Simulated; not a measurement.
ZnCdSe2 (P3m1) under several functionals

Plane-wave DFT with scalar-relativistic PAW potentials. The same structure was relaxed (cell and atoms, symmetry kept) in separate runs at each level. Whether it is the stable form of this composition wasn't checked. No spin polarisation.

Question: How do the levels PBE, PBEsol, r2SCAN compare?

Answer:
| level | cutoff (eV) | k mesh | V (Å³/atom) | a (Å) | c (Å) | gap (eV) |
| --- | --- | --- | --- | --- | --- | --- |
| PBEsol | 420 | 12×12×6 | 25.160 | 4.125 | 6.830 | 0.66 |
| r2SCAN | 500 | 9×9×4 | 25.714 | 4.154 | 6.884 | 1.24 |
| PBE | 420 | 6×6×4 | 26.583 | 4.205 | 6.946 | 0.63 |

The usual order of volumes, PBEsol < PBE, holds here (25.160, 26.583 Å³/atom). As a rule PBEsol, built on the gradient expansion of slowly varying densities, lies between LDA and PBE; PBE's stronger gradient term for exchange weakens bonds. r2SCAN lies 3.3 % under PBE in volume. Each gap belongs to its own cell, so it mixes the functional's effect with that of the volume; gaps are the least found on the k mesh or on a band path.

An odd mesh misses points on the zone edge, so a gap read on it can be too wide.

Cost: 3 runs of about 11 core-minutes in all, on Arm Neoverse N1, Intel Xeon Platinum 8375C (Ice Lake), Arm Neoverse V1 (shared hosts).